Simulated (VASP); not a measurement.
# V2O3 (R-3c) in VASP: relaxation of cell and atoms with PBEsol+U

Aim: the relaxation of cell and atoms of V2O3 with PBEsol+U.

All numbers are computed with VASP 6.6.1; they aren't measurements. Logs are shortened: lines on timing, memory, paths and dates and some standing lists are left out, and cuts for length are marked.

**1. The cell of the first run**

It takes space group R-3c (No. 167, trigonal). Conventional cell: a = 4.952 Å, b = 4.952 Å, c = 14.002 Å, α = 90.00°, β = 90.00°, γ = 120.00°. Within 2.7 Å of V (site symmetry 3) lie 6 O at 1.96 to 2.06 Å and 1 V at 2.70 Å. Within 3.0 Å of O (site symmetry 2) lie 4 V at 1.96 to 2.06 Å and 12 O at 2.70 to 2.94 Å.

**2. Relaxation of cell and atoms, PBEsol+U, collinear spin, ferromagnetic start**

Contents of INCAR:

```
PREC = Accurate
ENCUT = 600
EDIFF = 1E-6
ISMEAR = 0
SIGMA = 0.02
LREAL = False
LASPH = True
NELM = 150
ALGO = Normal
ISIF = 3
LWAVE = False
LCHARG = False
ISPIN = 2
MAGMOM = 2 2 2 2 0 0 0 0 0 0
LORBIT = 11
LMAXMIX = 4
LDAU = True
LDAUTYPE = 2
LDAUL = 2 -1
LDAUU = 3.25 0
LDAUJ = 0 0
LDAUPRINT = 1
GGA = PS
IBRION = 2
NSW = 80
EDIFFG = -0.005
KPAR = 4
```

Contents of KPOINTS:

```
Automatic mesh
0
Gamma
  6 6 6
```

Contents of POSCAR:

```
V2O3
1.0
    2.4760000000      1.4295192665      4.6673333333
   -2.4760000000      1.4295192665      4.6673333333
    0.0000000000     -2.8590385330      4.6673333333
V O
4 6
Direct
    0.3463000000      0.3463000000      0.3463000000
    0.1537000000      0.1537000000      0.1537000000
    0.6537000000      0.6537000000      0.6537000000
    0.8463000000      0.8463000000      0.8463000000
    0.5650000000      0.9350000000      0.2500000000
    0.2500000000      0.5650000000      0.9350000000
    0.9350000000      0.2500000000      0.5650000000
    0.4350000000      0.0650000000      0.7500000000
    0.7500000000      0.4350000000      0.0650000000
    0.0650000000      0.7500000000      0.4350000000
```

Potentials or basis: VASP PAW PBE potentials, release 64 (V_sv, O).

Run with:

```sh
cat potpaw_PBE.64/V_sv/POTCAR potpaw_PBE.64/O/POTCAR > POTCAR
mpirun -np 4 vasp_std > vasp.out
```

OUTCAR:

```text
PREC = Accurate
   ENCUT = 600
   EDIFF = 1E-6
   ISMEAR = 0
   LREAL = False
   LASPH = True
   NELM = 150
   ISIF = 3
   ISPIN = 2
   LORBIT = 11
   GGA = PS
   IBRION = 2
   NSW = 80
   EDIFFG = -0.005

 ion  position               nearest neighbor table
   1  0.346  0.346  0.346-   9 1.96   8 1.96  10 1.96   7 2.06   6 2.06   5 2.06   2 2.70   3 2.88
                             3 2.88   3 2.88
   2  0.154  0.154  0.154-  10 1.96   8 1.96   9 1.96   7 2.06   6 2.06   5 2.06   1 2.70   4 2.88
                             4 2.88   4 2.88
   3  0.654  0.654  0.654-   6 1.96   5 1.96   7 1.96   9 2.06  10 2.06   8 2.06   4 2.70   1 2.88
                             1 2.88   1 2.88
   4  0.846  0.846  0.846-   7 1.96   5 1.96   6 1.96   9 2.06  10 2.06   8 2.06   3 2.70   2 2.88
                             2 2.88   2 2.88
   5  0.565  0.935  0.250-   3 1.96   4 1.96   1 2.06   2 2.06
   6  0.250  0.565  0.935-   3 1.96   4 1.96   1 2.06   2 2.06
   7  0.935  0.250  0.565-   4 1.96   3 1.96   1 2.06   2 2.06
   8  0.435  0.065  0.750-   1 1.96   2 1.96   3 2.06   4 2.06
   9  0.750  0.435  0.065-   1 1.96   2 1.96   3 2.06   4 2.06
  10  0.065  0.750  0.435-   2 1.96   1 1.96   3 2.06   4 2.06

  LATTYP: Found a trigonal (rhomboedric) cell.
 ALAT       =     5.4733994718
 COS(alpha) =     0.5907233345

  Lattice vectors:

 A1 = (   2.4760000000,   1.4295192665,   4.6673333333)
 A2 = (  -2.4760000000,   1.4295192665,   4.6673333333)
 A3 = (   0.0000000000,  -2.8590385330,   4.6673333333)

Analysis of symmetry for initial positions (statically):
=====================================================================
 Subroutine PRICEL returns:
 Original cell was already a primitive cell.

 Routine SETGRP: Setting up the symmetry group for a
 trigonal (rhombohedral) supercell.

 Subroutine GETGRP returns: Found 12 space group operations
 (whereof  6 operations were pure point group operations)
 out of a pool of 12 trial point group operations.

The static configuration has the point symmetry S_6 .
 The point group associated with its full space group is D_3d.

Analysis of symmetry for dynamics (positions and initial velocities):
=====================================================================
 Subroutine PRICEL returns:
 Original cell was already a primitive cell.

 Routine SETGRP: Setting up the symmetry group for a
 trigonal (rhombohedral) supercell.

 Subroutine GETGRP returns: Found 12 space group operations
 (whereof  6 operations were pure point group operations)
 out of a pool of 12 trial point group operations.

The dynamic configuration has the point symmetry S_6 .
 The point group associated with its full space group is D_3d.

Analysis of structural, dynamic, and magnetic symmetry:
=====================================================================
 Subroutine PRICEL returns:
 Original cell was already a primitive cell.

 Routine SETGRP: Setting up the symmetry group for a
 trigonal (rhombohedral) supercell.

 Subroutine GETGRP returns: Found 12 space group operations
 (whereof  6 operations were pure point group operations)
 out of a pool of 12 trial point group operations.

The overall configuration has the point symmetry S_6 .
 The point group associated with its full space group is D_3d.

 Subroutine INISYM returns: Found 12 space group operations
 (whereof  6 operations are pure point group operations),
 and found     1 'primitive' translations

----------------------------------------------------------------------------------------

                                     Primitive cell

  volume of cell :      99.1199

  direct lattice vectors                    reciprocal lattice vectors
     2.476000000  1.429519267  4.667333333     0.201938611  0.116589311  0.071418369
    -2.476000000  1.429519267  4.667333333    -0.201938611  0.116589311  0.071418369
     0.000000000 -2.859038533  4.667333333     0.000000000 -0.233178622  0.071418369

  length of vectors
     5.473399472  5.473399472  5.473399472     0.243870567  0.243870567  0.243870567

  position of ions in fractional coordinates (direct lattice)
     0.346300000  0.346300000  0.346300000
[... 77 lines left out ...]
   number of dos      NEDOS =    301   number of ions     NIONS =     10
   total plane-waves  NPLWV = 110592
   dimension x,y,z NGX =    48 NGY =   48 NGZ =   48
   dimension x,y,z NGXF=    96 NGYF=   96 NGZF=   96
   ions per type =               4   6
   NGX,Y,Z   is equivalent  to a cutoff of  14.58, 14.58, 14.58 a.u.
   NGXF,Y,Z  is equivalent  to a cutoff of  29.16, 29.16, 29.16 a.u.
 SYSTEM =  unknown system
   PREC   = accura    normal or accurate (medium, high low for compatibility)
   ISTART =      0    job   : 0-new  1-cont  2-samecut
   ICHARG =      2    charge: 1-file 2-atom 10-const
   ISPIN  =      2    spin polarized calculation?
   LNONCOLLINEAR =      F non collinear calculations
   LSORBIT =      F    spin-orbit coupling
   LASPH  =      T    aspherical Exc in radial PAW
   ENCUT  =  600.0 eV  44.10 Ry    6.64 a.u.  10.93 10.93 10.93*2*pi/ulx,y,z
   NELM   =    150;   NELMIN=  2; NELMDL= -5     # of ELM steps
   EDIFF  = 0.1E-05   stopping-criterion for ELM
   LREAL  =      F    real-space projection
   EDIFFG = -.5E-02   stopping-criterion for IOM
   NSW    =     80    number of steps for IOM
   IBRION =      2    ionic relax: 0-MD 1-quasi-New 2-CG
   NFREE  =      1    steps in history (QN), initial steepest desc. (CG)
   ISIF   =      3    stress and relaxation
   ISYM   =      2    0-nonsym 1-usesym 2-fastsym
   POTIM  = 0.5000    time-step for ionic-motion
   TEBEG  =    0.0;   TEEND  =   0.0 temperature during run
   PSTRESS=    0.0 pullay stress
   NELECT =      88.0000    total number of electrons
   NUPDOWN=      -1.0000    fix difference up-down
   EMIN   =  10.00;   EMAX   =-10.00  energy-range for DOS
   EFERMI =   0.00;   METHOD = LEGACY
   ISMEAR =     0;   SIGMA  =   0.02  broadening in eV -4-tet -1-fermi 0-gaus
   EFERMI_NEDOS =   21; number of points for ismear=-14 and -15
   IALGO  =     38    algorithm
   IMIX   =      4    mixing-type and parameters
     AMIX     =   0.40;   BMIX     =  1.00
     AMIX_MAG =   1.60;   BMIX_MAG =  1.00
  volume/ion in A,a.u.               =       9.91        66.89
  Fermi-wavevector in a.u.,A,eV,Ry     =   1.573435  2.973361 33.683913  2.475698
  Thomas-Fermi vector in A             =   2.674720
   LORBIT       =     11    0 simple, 1 ext, 2 COOP (PROOUT), +10 PAW based schemes
 LDA+U is selected, type is set to LDAUTYPE =  2
   angular momentum for each species LDAUL =     2   -1
   U (eV)           for each species LDAUU =   3.2  0.0
   J (eV)           for each species LDAUJ =   0.0  0.0
   GGA     = PS    functional components
   LHFCALC =     F    Hartree Fock is set to
   AEXX    =    0.0000 exact exchange contribution
   IVDW    =     0    specifies the selected vdW correction
   LEPSILON=     F    determine dielectric tensor
   LRPA    =     F    only Hartree local field effects (RPA)
 conjugate gradient relaxation of ions
 spin polarized calculation
 Gauss-broadening in eV      SIGMA  =   0.02
  energy-cutoff  :      600.00
  volume of cell :       99.12
 maximum number of plane-waves:      3324
 NGX is ok and might be reduce to    48
   NGX = 21   NGY = 21   NGZ = 21

--------------------------------------- Ionic step        1  -------------------------------------------

 number of electron      87.9999994 magnetization       8.0003634

 Free energy of the ion-electron system (eV)
  ---------------------------------------------------
  ext. energy  EPLUGINS =         0.00000000
  ---------------------------------------------------
  free energy    TOTEN  =       -83.54434833 eV

  energy without entropy =      -83.54409594  energy(sigma->0) =      -83.54422214

------------------------ aborting loop because EDIFF is reached ----------------------------------------

  FORCE on cell =-STRESS in cart. coord.  units (eV):
  Direction    XX          YY          ZZ          XY          YZ          ZX
  --------------------------------------------------------------------------------------
  -------------------------------------------------------------------------------------
  Total        5.2542307      5.2542307      6.2996658      0.0000000      0.0000000      0.0000000
  in kB       84.9295847     84.9295847    101.8280369      0.0000000      0.0000000      0.0000000
  external PRESSURE =      90.5624021 kB  Pullay stress =       0.0000000 kB
[... 113 lines left out ...]
  FREE ENERGIE OF THE ION-ELECTRON SYSTEM (eV)
  ---------------------------------------------------
  free  energy   TOTEN  =       -83.7318429009 eV

  energy  without entropy=      -83.7317906574  energy(sigma->0) =      -83.73181678

[... ionic steps 4 to 10 ...]

--------------------------------------- Ionic step       11  -------------------------------------------

 number of electron      88.0000000 magnetization       8.0000002

------------------------ aborting loop because EDIFF is reached ----------------------------------------
[... 215 lines left out ...]
--------------------------------------- Ionic step       13  -------------------------------------------

 number of electron      88.0000000 magnetization       8.0000002

 Free energy of the ion-electron system (eV)
  ---------------------------------------------------
  ext. energy  EPLUGINS =         0.00000000
  ---------------------------------------------------
  free energy    TOTEN  =       -83.82898337 eV

  energy without entropy =      -83.82898337  energy(sigma->0) =      -83.82898337

 E-fermi :   7.1421     XC(G=0): -12.0445

 val. band max:        7.0215137863   @ k =   0.0000   0.0000   0.0000
 cond. band min:       7.2329510224   @ k =   0.0000   0.0000   0.0000
 fundamental gap:      0.2114372361
 Fermi energy:         7.1420620918

 spin component 1

 k-point     1 :       0.0000    0.0000    0.0000
  band No.  band energies     occupation
      1     -58.3241      1.00000
      2     -58.2981      1.00000
      3     -58.2921      1.00000
      4     -58.2722      1.00000
      5     -32.6251      1.00000
      6     -32.5543      1.00000
[... 2864 lines left out ...]
  FREE ENERGIE OF THE ION-ELECTRON SYSTEM (eV)
  ---------------------------------------------------
  free  energy   TOTEN  =       -83.8289833668 eV

  energy  without entropy=      -83.8289833668  energy(sigma->0) =      -83.82898337

 reached required accuracy - stopping structural energy minimisation

 total charge

# of ion       s       p       d       tot
------------------------------------------
    1        2.232   6.240   2.902  11.374
    2        2.232   6.240   2.902  11.374
    3        2.232   6.240   2.902  11.374
    4        2.232   6.240   2.902  11.374
    5        1.547   3.503   0.000   5.050
    6        1.547   3.503   0.000   5.050
    7        1.547   3.503   0.000   5.050
    8        1.547   3.503   0.000   5.050
    9        1.547   3.503   0.000   5.050
   10        1.547   3.503   0.000   5.050
--------------------------------------------------
tot         18.211  45.977  11.608  75.795

 magnetization (x)

# of ion       s       p       d       tot
------------------------------------------
    1        0.018   0.018   1.895   1.930
    2        0.018   0.018   1.895   1.930
    3        0.018   0.018   1.895   1.930
    4        0.018   0.018   1.895   1.930
    5       -0.003  -0.029   0.000  -0.032
    6       -0.003  -0.029   0.000  -0.032
    7       -0.003  -0.029   0.000  -0.032
    8       -0.003  -0.029   0.000  -0.032
    9       -0.003  -0.029   0.000  -0.032
   10       -0.003  -0.029   0.000  -0.032
--------------------------------------------------
tot          0.052  -0.103   7.579   7.528
```

It took 28 min on 4 MPI ranks of Intel Xeon 6975P-C (Granite Rapids), shared host; peak memory 0.61 GiB.

Results:

```yaml
Free_energy: -83.8290 eV
Relaxed_volume: 10.35 Å³/atom
Relaxed_cell: a = 5.498 Å, b = 5.498 Å, c = 5.498 Å, α = 54.87°, β = 54.87°, γ = 54.87°
Space_group_after_relaxing_to_0.1_Å: R-3c (No. 167)
Energy_gained_by_relaxing: 28.5 meV/atom
Ionic_steps: 13
Pressure_after_relaxing: 0.0 GPa
Band_gap_on_the_k_mesh: 0.21 eV
Net_moment: 8.00 μB per cell
Site_moments: V +1.93; O -0.03 μB
Valence_electrons_inside_the_program's_atomic_spheres: V 11.37; O 5.05
```

Forces in eV/Å, atoms in the order of the input:
```
V    0.000  0.000  0.003
V    0.000  0.000 -0.003
V    0.000  0.000 -0.003
V    0.000  0.000  0.003
O   -0.002  0.000  0.000
O    0.001 -0.001  0.000
O    0.001  0.001  0.000
O    0.002  0.000  0.000
O   -0.001  0.001  0.000
O   -0.001 -0.001  0.000
```

Step by step:
```csv
step,energy change (eV),largest force (eV/Å),pressure (GPa),volume (Å³)
1,0.0000,0.5539,9.06,99.12
2,-0.1227,0.3670,-7.69,107.38
3,-0.1875,0.4512,-2.05,104.24
4,-0.2547,0.1345,-0.85,103.85
5,-0.2655,0.0699,-0.15,103.61
6,-0.2808,0.0838,0.35,103.37
7,-0.2826,0.1140,0.59,103.26
8,-0.2837,0.0284,-0.74,103.85
9,-0.2844,0.0344,-0.26,103.62
10,-0.2845,0.0198,0.12,103.44
11,-0.2846,0.0067,-0.01,103.51
12,-0.2846,0.0069,-0.01,103.51
13,-0.2846,0.0026,0.04,103.50
```

Final structure:
```
CELL_PARAMETERS angstrom
2.53332 1.46261 4.65532
-2.53332 1.46261 4.65532
0.00000 -2.92522 4.65532
ATOMIC_POSITIONS crystal
V 0.35054 0.35054 0.35054
V 0.14946 0.14946 0.14946
V 0.64946 0.64946 0.64946
V 0.85054 0.85054 0.85054
O 0.55349 0.94651 0.25000
O 0.25000 0.55349 0.94651
O 0.94651 0.25000 0.55349
O 0.44651 0.05349 0.75000
O 0.75000 0.44651 0.05349
O 0.05349 0.75000 0.44651
```

Eigenvalues of the final occupation matrices:
| site | spin | trace | eigenvalues |
| --- | --- | --- | --- |
| site 1 d | 1 | 2.42 | 0.12 0.25 0.25 0.90 0.90 |
| site 1 d | 2 | 0.51 | 0.04 0.04 0.06 0.18 0.18 |
| site 2 d | 1 | 2.42 | 0.12 0.25 0.25 0.90 0.90 |
| site 2 d | 2 | 0.51 | 0.04 0.04 0.06 0.18 0.18 |
| site 3 d | 1 | 2.42 | 0.12 0.25 0.25 0.90 0.90 |
| site 3 d | 2 | 0.51 | 0.04 0.04 0.06 0.18 0.18 |
| site 4 d | 1 | 2.42 | 0.12 0.25 0.25 0.90 0.90 |
| site 4 d | 2 | 0.51 | 0.04 0.04 0.06 0.18 0.18 |

Caveat: the PAW data sets were made with another functional, which shifts forces and pressure a little. The state reached can hang on the start; a lower one may exist.
